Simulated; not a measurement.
## SrTiO₃: a scan of SCF settings

SrTiO₃ is taken as an experimental structure (space group Pm-3m), 5 atoms in the cell. Source: COD entry 1512124; it may be a high-temperature, high-pressure or metastable form.

```yaml
crystal:
  lattice:
    - [3.89900, 0.00000, 0.00000]
    - [0.00000, 3.89900, 0.00000]
    - [0.00000, 0.00000, 3.89900]
  atoms:
    - { symbol: Sr, position: [0.50000, 0.50000, 0.50000] }
    - { symbol: Ti, position: [0.00000, 0.00000, 0.00000] }
    - { symbol: O, position: [0.50000, 0.00000, 0.00000] }
    - { symbol: O, position: [0.00000, 0.50000, 0.00000] }
    - { symbol: O, position: [0.00000, 0.00000, 0.50000] }
```

Site labels below count the atoms in this order, from 1.

Computed with a development build ahead of 0.2.0, DFT, PBE+U, PAW, plane waves, scalar-relativistic.

```json
{
 "Hubbard term (Dudarev form)": "U − J = 3 eV on Ti d, on Löwdin-orthonormalised all-electron atomic orbitals",
 "Plane-wave cutoff": "420 eV",
 "k-point mesh": "6×6×6 (Γ-centred)",
 "Occupations": "Gaussian smearing, 0.05 eV",
 "Spin": "collinear, starting moments Ti2 1.00 μB"
}
```

The starting density is a sum of atomic densities. β is the mixing step of the charge; the magnetisation has a step of its own, which the program sets unless it is named.

With one magnetic atom in the cell its copies can only be parallel; orders in a larger cell may lie lower. Only one magnetic start was run, with no search, so the state need not be the lowest.

Launched as:
```sh
dft run input.yaml --threads 2 --pin off --max-ram 5120MiB --backend cpu --events-out ev --progress --plain --runs-dir out
```

Machine: 2 threads of Arm Neoverse V2, on a shared host.

Each row changes the named settings. The search for lower states is off throughout, and rows that name a mixer don't switch to direct minimisation unless they say so. “A, then B” is a new run with the settings A changed by B. Counts include iterations that the program adds to test a close or to solve more bands, and some failed runs stop two short of their limit.

```tsv
settings	iteration limit	outcome	wall time (s)	result against the default run
default SCF settings	default	converged in 15 iterations	3.8	reference
MSR1 mixing, preconditioner none	60	converged in 15 iterations	4.3	the same free energy
cutoff 180 eV	60	converged in 14 iterations	1.9	free energy shifted by +8054 meV/atom, so these numbers say nothing of the material, pressure 35.3 GPa against 6.3
linear mixing, β 0.7, Kerker	60	converged in 23 iterations	5	the same free energy
MSR1 mixing, preconditioner LDOS	60	converged in 15 iterations	4.2	the same free energy
Broyden, β 0.4, magnetisation mixing 2.0	60	converged in 12 iterations	3.2	the same free energy
linear mixing, β 0.05, no preconditioner	60	not converged after 60 iterations	6.9	slow
linear mixing, β 0.05, no preconditioner, then mixing history raised to 8	60	converged in 30 iterations	6.4	the same free energy
linear mixing, β 0.05, no preconditioner, then iteration limit raised to 200	200	not converged after 200 iterations	23	slow
linear mixing, β 0.05, no preconditioner, then Kerker preconditioner added	60	not converged after 60 iterations	6.7	slow
linear mixing, β 0.05, no preconditioner, then β raised to 0.5	60	not converged after 60 iterations	16	cycles
tetrahedron occupations	60	converged in 15 iterations	4.1	free energy unchanged, zero-width estimate unchanged
direct minimisation	150	converged in 14 iterations	10	the same free energy
density-residual threshold 1e-4 eV	default	converged in 14 iterations	3.7	the same free energy, the program's other tests kept it going past the loose threshold
```

With the default settings (MSR1 mixing, preconditioner Resta) the run converges, non-magnetic, a gap of 2.25 eV on the k-mesh. At the default threshold and band count the same state takes 12 iterations at best (“Broyden, β 0.4, magnetisation mixing 2.0”) and 30 at worst (“linear mixing, β 0.05, no preconditioner, then mixing history raised to 8”). 4 of 14 runs gave no result.
